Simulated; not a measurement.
## Run record: MgO

System: MgO, an experimental structure (space group Fm-3m); the cell holds 2 atoms. Source: COD entry 9006770, which need not be the ambient phase.

The calculation used DFT, PBEsol, PAW, plane waves, scalar-relativistic in a development build ahead of 0.2.0.

Input:

```yaml
crystal:
  lattice:
    - [0.0, 2.1485, 2.1485]
    - [2.1485, 0.0, 2.1485]
    - [2.1485, 2.1485, 0.0]
  atoms:
    - { symbol: Mg, position: [0.0, 0.0, 0.0] }
    - { symbol: O, position: [0.5, 0.5, 0.5] }
hamiltonian:
  xc: pbesol
  pseudopotentials: { kind: paw }
basis:
  ecutwfc: 420
kpoints:
  mp_grid: { grid: [8, 8, 8] }
scf:
  occupations: { method: methfessel_paxton, width: 0.5 }
  lower_state_search: "off"
  max_iter: 80
output:
  forces: true
  stress: true
```

Command:
```sh
dft run input.yaml --threads 2 --pin off --max-ram 5120MiB --backend cpu --events-out ev --progress --plain --runs-dir out
```

Program output, abridged:

```
Pseudopotentials: kind: paw
Pseudopotential: Mg, paw, valence charge 10, recommended cutoff 420 eV (normal), Mg.paw
Pseudopotential: O, paw, valence charge 6, recommended cutoff 420 eV (normal), O.paw
Functional definition: PBEsol
Crystal: 2 atoms, lattice volume = 19.835 Å³
Basis set: ecut = 420 eV, 387 PW (Γ), exchange–correlation on 48×48×48 points (8 copies of the dense FFT grid, shifted against one another)
Bands: 12, of which v1, the nominal top of the filled ones, is band 8 counted from 1 (7 counted from 0)
Symmetry: 48 space group operations
Space group: Fm-3m (ITA 225), of the structure as read, at distance tolerance 2.7e-5 Å
k-points: 29 of 512
Non-local potential: Mg, projectors of the file, l = 0: 3, l = 1: 2, l = 2: 1
Non-local potential: O, projectors of the file, l = 0: 2, l = 1: 2, l = 2: 1
PAW frozen core: Mg, regenerated for the run's functional, and the local potential with it (the file was generated under x = pbe(κ = 0.804, μ = 0.2195149727645171), c = pbe(β = 0.06672455060314922))
PAW frozen core: O, regenerated for the run's functional, and the local potential with it (the file was generated under x = pbe(κ = 0.804, μ = 0.2195149727645171), c = pbe(β = 0.06672455060314922))
Initial density: superposition of atomic densities (neutral atoms: chi_scale 0, normalization atom), corrected by the library's trained network
Initial wavefunctions: pseudopotential atomic-orbital guess
Functional: x = pbesol(κ = 0.804, μ = 0.12345679012345678), c = pbesol(β = 0.046)
SCF iter   1: F=—  HF=-2475.850212 eV  |F-HF|=—  |Δ(HF+E_count)|=         —  Δρ=1.38e-2  dr2=3.04e-2  ethr=1.77e-3  ⟨swp⟩=4.9  Hψ=1748  notcnv=0
preconditioner: auto → none  [insulator: Δε(μ)=3.956 eV  Ē_g=17.623 eV  σ=0.500 eV  W_gap=1.00  n_scr=8 (ndim 8)  ℏωp=23.6 eV  f_vac=0.000  D(μ)=-0.00/eV (n_scr^D=0)  ε∞_Penn≈2.8]
SCF iter   2: F=—  HF=-2475.842198 eV  |F-HF|=—  |Δ(HF+E_count)|=   8.01e-3  S|Δr|=    0.00e0  Δρ=3.92e-3  dr2=3.08e-3  ethr=1.90e-4  ⟨swp⟩=1.1  Hψ=586  notcnv=0
SCF iter   3: F=—  HF=-2475.841445 eV  |F-HF|=—  |Δ(HF+E_count)|=   7.53e-4  S|Δr|=    0.00e0  Δρ=5.99e-4  dr2=4.17e-5  ethr=1.92e-5  ⟨swp⟩=2.0  Hψ=435  notcnv=0
SCF iter   4: F=—  HF=-2475.841439 eV  |F-HF|=—  |Δ(HF+E_count)|=   6.19e-6  S|Δr|=    0.00e0  Δρ=6.11e-5  dr2=5.20e-7  ethr=2.60e-7  ⟨swp⟩=1.7  Hψ=382  notcnv=0
SCF iter   5: F=-2475.841439 eV  HF=-2475.841439 eV  |F-HF|=1.00e-9  |Δ(HF+E_count)|=   1.29e-7  S|Δr|=    0.00e0  Δρ=4.75e-6  dr2=2.10e-9  ethr=6.25e-10  ⟨swp⟩=4.9  Hψ=1123  notcnv=0
SCF 1 converged in 5 iterations: F = -2475.841439 eV  dr2 = 2.10e-9
  greatest PAW one-centre occupation: 1.000 electrons in one spin orbital (limit 2), on the Mg atom at site 0 (counted from 0), in its partial waves of l = 0
SCF converged after 5 iterations
Stability not checked: this state was not tested for a lower state beside it, because cold or Methfessel-Paxton smearing, or corrected tetrahedra, fill the levels in a way that the test cannot read (fill_not_monotonic; see scf.lower_state_search)
Free energy (F): -2475.841439 eV
Harris-Foulkes:  -2475.841439 eV  (|F-HF|=1.00e-9)
Internal energy: -2475.841439 eV  (E = F + TS)
E sigma→0 (E₀):  -2475.841439 eV
Fermi energy:    9.396742 eV
Step filling:    the computed levels leave a gap of 4.0812 eV = 8.2 smearing widths at the electron count; against every level under it full and every level over it empty, smearing changes F+E_penalty+E_count by +8.08e-8 meV and its σ→0 estimate by -6.32e-7 meV
--- Per-component energies (eV) ---
  E_band       = -304.299086
  E_kinetic    = 253.284937
  E_local      = -1638.483214  (includes V_loc(G=0)·N_el)
  E_nonlocal   = 143.647635
  E_hartree    = 566.023269
  E_xc         = -103.336067
  E_vxc        = -133.119048  (∫ρ·V_xc dr)
  E_paw        = -433.194567  (= ΣΔE_a)
  E_vpaw       = -61.678061  (= ΣTr[D̂ρ^β])
  E_aug_tail   = 0.002438  (compensation charges beyond the density's cutoff)
  E_ewald      = -1263.880020
  E_core_change = 0.094150  (= ΣΔE_core)
  E_smearing   = 0.000000  (= −TS)
  E_closure    = -0.000000  (closes the sum)
  Σ components = -2475.841439   (vs F -2475.841439, Δ=0.00e0)
--- Forces (eV/Å), atoms counted from 1 ---
  atom   1  Mg    -0.00000000     0.00000000     0.00000000
  atom   2  O      0.00000000    -0.00000000     0.00000000
  max |Σ_I F_I| component: 1.21e-29 eV/Å
--- Stress (GPa, compression-positive) ---
       -8.152460      -0.000000      -0.000000
        0.000000      -8.152460      -0.000000
       -0.000000       0.000000      -8.152460
  P = ⅓ Tr σ = -8.1525 GPa (-81.525 kbar)
```

Gaps of semilocal functionals run low against measured ones.

One setting is poor on purpose (Methfessel–Paxton smearing, width 0.5 eV), but does no harm here: the energy is within 1 meV/atom of the default run's.

The run took 0.45 s on 2 threads of Arm Neoverse V1, with other jobs on the host, peak memory 0.25 GiB.
